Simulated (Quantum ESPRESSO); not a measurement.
InTe:

```xyz
2
Lattice="0.0000 3.0800 3.0800 3.0800 0.0000 3.0800 3.0800 3.0800 0.0000" Properties=species:S:1:pos:R:3 pbc="T T T"
Te    3.0800    3.0800    3.0800
In    0.0000    0.0000    0.0000
```

Base run:

| Quantity | Value |
| --- | --- |
| Program | Quantum ESPRESSO 7.5 |
| Functional | PBE |
| Potentials or basis | SG15 PBE 1.2 |
| Cutoff | 952 eV |
| Density cutoff | 3810 eV |
| k mesh | 8 × 8 × 8 |
| Occupations | fermi-dirac, width 0.05 eV |
| Spin | no spin polarisation |

Its results: band gap on the k mesh none (metal or under the smearing width); pressure 3.1 GPa.

Task: After a change of settings the same cell gave: band gap on the k mesh none (metal or under the smearing width); pressure -0.2 GPa. Which change was it?
A. functional from PBE to M06L; k mesh from 8 × 8 × 8 to 6 × 6 × 6
B. functional from PBE to SCAN; k mesh from 8 × 8 × 8 to 6 × 6 × 6
C. functional from PBE to LDA
D. functional from PBE to RPBE

Result: B.

Caveats: spin-orbit coupling is left out, which moves the levels of the heavy elements; the potentials were made for another functional, which shifts forces and pressure (some runs).

Cost: 9 timed runs behind this (inputs of 2 atoms) took 82 s to 12 min of wall time each (median 84 s), on one thread of AMD EPYC 7B13 (Zen 3). Among them: PBE band structure, 82 s; RPBE band structure, 83 s; LDA band structure, 84 s; SCAN band structure, 9.7 min; M06L band structure, 12 min. This isn't a like-for-like benchmark. The hosts were shared, so the times are rough.
